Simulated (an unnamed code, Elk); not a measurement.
# Ti L2,3-edge absorption of TiPd

```
Ti Pd
1.0
     3.17580    0.00000    0.00000
     0.00000    3.17580    0.00000
     0.00000    0.00000    3.17580
Ti Pd
1 1
Direct
  0.50000 0.50000 0.50000
  0.00000 0.00000 0.00000
```

Atoms are numbered in the order listed.

Structure from Materials Project entry mp-11546 (possibly hypothetical), not relaxed further.

Spin polarisation is left out, and whether a magnetic state lies lower isn't shown here.

All numbers below come from DFT, PBE, all-electron APW+lo, Dirac cores, scalar-relativistic bands with second-variational spin-orbit coupling in Elk 11.2.3 with local patches.

Sampling and basis: a Γ-centred 10×10×10 k mesh, Fermi–Dirac smearing of 0.272 eV, R·Kmax = 8 on the mean sphere radius, lmax = 10, no spin polarisation; the unnamed code's LAPW agrees with Elk's plain run of this crystal in finding no gap (where the two part, Elk's levels and gaps are left out); second-variational spin–orbit splittings of p shells run somewhat low.

The Ti 2p shell is put among the bands by a local orbital, and Im ε is summed over dipole transitions between independent particles: no core hole and no many-body shifts, Lorentzian width 0.27 eV, then smoothed by a Gaussian of σ = 0.45 eV. The mean is that of the xx, yy and zz components. Energies count from the threshold (the core level to the lowest empty state), 437 eV on the Kohn–Sham scale; measured edges lie higher. Transitions from the deeper spin–orbit partner start 5.7 eV higher, and overlap the range shown. Heights depend on the basis, and the smearing of the occupations adds weight just under the threshold. Peak positions grow less certain, by 1 to 2 eV, past some 12 eV over an onset, and fine ripples come from the finite k mesh.

Intensity scaled to 100 at the maximum of the mean:

```json
{"E − threshold (eV)": "-1.4", "mean": "6"}
{"E − threshold (eV)": "-0.8", "mean": "13"}
{"E − threshold (eV)": "-0.3", "mean": "33"}
{"E − threshold (eV)": "0.3", "mean": "64"}
{"E − threshold (eV)": "0.8", "mean": "87"}
{"E − threshold (eV)": "1.4", "mean": "97"}
{"E − threshold (eV)": "1.9", "mean": "99"}
{"E − threshold (eV)": "2.5", "mean": "76"}
{"E − threshold (eV)": "3.0", "mean": "48"}
{"E − threshold (eV)": "3.6", "mean": "35"}
{"E − threshold (eV)": "4.1", "mean": "27"}
{"E − threshold (eV)": "4.6", "mean": "23"}
{"E − threshold (eV)": "5.2", "mean": "25"}
{"E − threshold (eV)": "5.7", "mean": "35"}
{"E − threshold (eV)": "6.3", "mean": "48"}
{"E − threshold (eV)": "6.8", "mean": "57"}
{"E − threshold (eV)": "7.4", "mean": "64"}
{"E − threshold (eV)": "7.9", "mean": "60"}
{"E − threshold (eV)": "8.5", "mean": "44"}
{"E − threshold (eV)": "9.0", "mean": "33"}
{"E − threshold (eV)": "9.6", "mean": "27"}
{"E − threshold (eV)": "10.1", "mean": "24"}
{"E − threshold (eV)": "10.7", "mean": "20"}
{"E − threshold (eV)": "11.2", "mean": "18"}
{"E − threshold (eV)": "11.8", "mean": "16"}
{"E − threshold (eV)": "12.3", "mean": "16"}
{"E − threshold (eV)": "12.9", "mean": "17"}
{"E − threshold (eV)": "13.4", "mean": "18"}
{"E − threshold (eV)": "14.0", "mean": "19"}
{"E − threshold (eV)": "14.5", "mean": "19"}
{"E − threshold (eV)": "15.1", "mean": "20"}
{"E − threshold (eV)": "15.6", "mean": "20"}
{"E − threshold (eV)": "16.2", "mean": "19"}
{"E − threshold (eV)": "16.7", "mean": "16"}
{"E − threshold (eV)": "17.3", "mean": "14"}
{"E − threshold (eV)": "17.8", "mean": "12"}
```

Problem. List the distinct peaks of the mean spectrum (prominence of 5 units or more within this range), on the full energy grid.

Solution. 1.8 eV (100), 7.5 eV (65).

Wall times with 2 atoms in the input: unnamed code, 29 s, on one thread of Arm Neoverse V2 (where recorded). The times give a sense of scale. Some hosts were shared, and the unnamed code was a development build.
